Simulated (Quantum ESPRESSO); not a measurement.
Crystal: CuI (Marshite).

```
CELL_PARAMETERS angstrom
0.00000 3.03150 3.03150
3.03150 0.00000 3.03150
3.03150 3.03150 0.00000
ATOMIC_POSITIONS crystal
I 0.00000 0.00000 0.00000
Cu 0.75000 0.75000 0.75000
```

Base run:

```yaml
Program: Quantum ESPRESSO 7.5
Functional: LDA
Potentials_or_basis: PseudoDojo 0.4.1 SR LDA standard
Cutoff: 1143 eV
Density_cutoff: 4572 eV
k_mesh: 8 × 8 × 8
Occupations: fermi-dirac, width 0.05 eV
Spin: no spin polarisation
```

Its results: band gap on the k mesh 0.91 eV, direct.

**Question.** The run is repeated on the same cell with these changes: functional from LDA to PBE; potentials or basis from PseudoDojo 0.4.1 SR LDA standard to PseudoDojo 0.4.1 SR PBE standard; cutoff from 1143 eV to 1252 eV; density cutoff from 4572 eV to 5007 eV. What comes out?

**Answer.** Band gap on the k mesh 1.09 eV, direct.

Caveats: spin-orbit coupling is left out, which moves the levels of the heavy elements.

Wall-clock times with 2 atoms in the input: LDA band structure, 71 s; PBE band structure, 1.8 min. They ran on one thread of Intel Xeon Platinum 8488C (Sapphire Rapids). The times give a sense of scale, and aren't a controlled comparison. The hosts were shared with other jobs.
